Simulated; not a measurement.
Set up this calculation, as the native input.

- Task: relaxation of cell and atoms
- Functional: revPBE
- Dispersion: D3(BJ)
- Potentials or basis: built-in PAW
- Cutoff: 420 eV (not typed: the program's choice for these potentials)
- k mesh: 7 × 7 × 7
- Occupations: fermi-dirac, width 0.05 eV
- Spin: no spin polarisation

Nb2O5:

```xyz
7
Lattice="6.5037 -1.9294 0.0000 6.5037 1.9294 0.0000 -0.0588 0.0000 4.0182" Properties=species:S:1:pos:R:3 pbc="T T T"
Nb    1.9019    0.0000    0.2735
Nb   11.0468    0.0000    3.7447
O     4.0375    0.0000    3.9964
O     8.9111    0.0000    0.0218
O     0.0000    0.0000    0.0000
O     1.9083    0.0000    2.0719
O    11.0404    0.0000    1.9463
```

The cell comes from a database or a generator and needn't be the stable form of this composition.

The input as run:

input.yaml

```yaml
crystal:
  lattice:
    - [6.50374274, -1.9294121456, 0.0]
    - [6.50374274, 1.9294121456, 0.0]
    - [-0.0588419204, 0.0, 4.0181868313]
  atoms:
    - { symbol: Nb, position: [0.14652102, 0.14652102, 0.06806072] }
    - { symbol: Nb, position: [0.85347898, 0.85347898, 0.93193928] }
    - { symbol: O, position: [0.31489838, 0.31489838, 0.99456797] }
    - { symbol: O, position: [0.68510162, 0.68510162, 0.00543203] }
    - { symbol: O, position: [0.0, 0.0, 0.0] }
    - { symbol: O, position: [0.149038, 0.149038, 0.51562655] }
    - { symbol: O, position: [0.850962, 0.850962, 0.48437345] }
hamiltonian:
  xc: revpbe
  pseudopotentials: { kind: paw }
  dispersion: d3bj
kpoints:
  mp_grid: { grid: [7, 7, 7] }
scf:
  occupations: { method: fermi_dirac, width: 0.05 }
output:
  forces: true
  stress: true
  eigenvalues: true
relax:
  f_tol: 0.01
  max_steps: 40
  cell: { stress_tol: 0.05 }
```

Potentials or basis: built-in PAW.

Run with:

```sh
$ dft run input.yaml --threads 4 --pin off --max-ram 11264MiB --backend cpu --events-out ev --progress --plain --runs-dir out
```

Results of the run:

* Relaxed volume: 14.17 Å³/atom
* Relaxed cell: a = 6.745 Å, b = 6.745 Å, c = 4.006 Å, α = 90.68°, β = 90.68°, γ = 32.96°
* Space group after relaxing (to 0.05 Å): C2/m (No. 12)
* Energy gained by relaxing: 4.3 meV/atom
* Ionic steps: 9
* Pressure after relaxing: 0.0 GPa
* Band gap on the k mesh: 2.43 eV, indirect (least direct gap 3.03 eV)

Caveat: odd divisions of the mesh miss points on the zone boundary, where band edges often lie, so the gap on the mesh can be too wide; the plane-wave basis is chosen anew once the cell has moved, so the energies of steps on either side of that aren't comparable; the pressure holds a Pulay correction of +0.5 GPa for the finite cutoff; the PAW data sets come from PBE, with cores solved anew for the run's functional, which leaves a small shift of forces and pressure.

It took 47 s on 4 threads of Arm Neoverse V2, on a shared host, peak memory 0.61 GiB.
